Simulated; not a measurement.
**HCl**

Level of theory: DFT, PBE, scalar-relativistic, no spin polarisation; plane waves to 420 eV with PAW datasets, Γ-centred 10×10×10 mesh, 0.05 eV Gaussian smearing; PAW files: the program's generated set soft_2.

```
H Cl
1.0
     0.00000    2.26557    2.26557
     2.26557    0.00000    2.26557
     2.26557    2.26557    0.00000
H Cl
1 1
Direct
  0.00000 0.00000 0.00000
  0.50000 0.50000 0.50000
```

The chain of runs began from a cell as deposited in COD, expanded in volume. The relaxed cell keeps the space group but stands far from the database's in volume, proportions or bond lengths, so the results may not describe the measured structure. The database's entry of this formula in the relaxed cell's space group, Fm-3m, has axes of 5.475 × 5.475 × 5.475 Å and 20.52 Å³/atom (1967), the relaxed one 4.531 × 4.531 × 4.531 Å and 11.63.

Q: Which orbitals carry the states at the Fermi level, and how many states are there?

A: Within 0.1 eV of it: Cl 3p 92 % (shares among the projected shells). The Fermi level sits on a steep edge: the density of states is 1.0, 0.7 and 0.1 states/eV per cell at −0.1, 0 and +0.1 eV.

Density of states (tetrahedra, averaged over 0.3 eV; states/eV per cell of 2 atoms; energy in eV from the Fermi level; projections on Löwdin-orthogonalised atomic orbitals, summed over sites):

```
    E  total  Cl 3p  H 1s  Cl 3s
-5.80   0.45   0.30  0.14   0.01
-5.50   0.64   0.43  0.20   0.01
-5.20   0.99   0.65  0.30   0.03
-4.90   1.02   0.68  0.30   0.04
-4.60   1.02   0.71  0.27   0.04
-4.30   1.07   0.83  0.19   0.04
-4.00   0.37   0.25  0.09   0.03
-3.70   0.29   0.20  0.07   0.02
-3.40   0.52   0.41  0.08   0.02
-3.10   0.62   0.53  0.07   0.01
-2.80   0.73   0.64  0.07   0.01
-2.50   0.81   0.73  0.06   0.01
-2.20   0.97   0.89  0.06   0.01
-1.90   1.14   1.08  0.05   0.01
-1.60   1.52   1.46  0.04   0.01
-1.30   1.57   1.52  0.03   0.00
-1.00   1.64   1.60  0.02   0.00
-0.70   1.80   1.76  0.02   0.00
-0.40   1.68   1.65  0.03   0.00
-0.10   0.94   0.89  0.04   0.00
 0.20   0.11   0.05  0.06   0.00
 0.50   0.13   0.04  0.08   0.00
 0.80   0.17   0.06  0.10   0.00
 1.10   0.23   0.08  0.14   0.00
 1.40   0.30   0.11  0.18   0.00
 1.70   0.41   0.15  0.24   0.01
 2.00   0.56   0.21  0.33   0.01
 2.30   0.91   0.35  0.53   0.01
 2.60   0.90   0.32  0.53   0.02
 2.90   0.91   0.32  0.55   0.02
 3.20   0.86   0.30  0.52   0.02
 3.50   0.69   0.23  0.43   0.01
 3.80   0.29   0.09  0.19   0.00
 4.10   0.09   0.03  0.06   0.00
 4.40   0.00   0.00  0.00   0.00
 4.70   0.00   0.00  0.00   0.00
 5.00   0.00   0.00  0.00   0.00
```

Run time: the PBE single point behind this (2 atoms in its input) needed 2.7 s of wall time on 4 threads of Arm Neoverse V1, with a peak memory of 0.26 GiB. The command was `dft run input.yaml --threads 4 --pin off --max-ram 7168MiB --backend cpu --events-out ev --progress --plain --runs-dir out`. The host was shared, so the time is rough. The program was a development build.
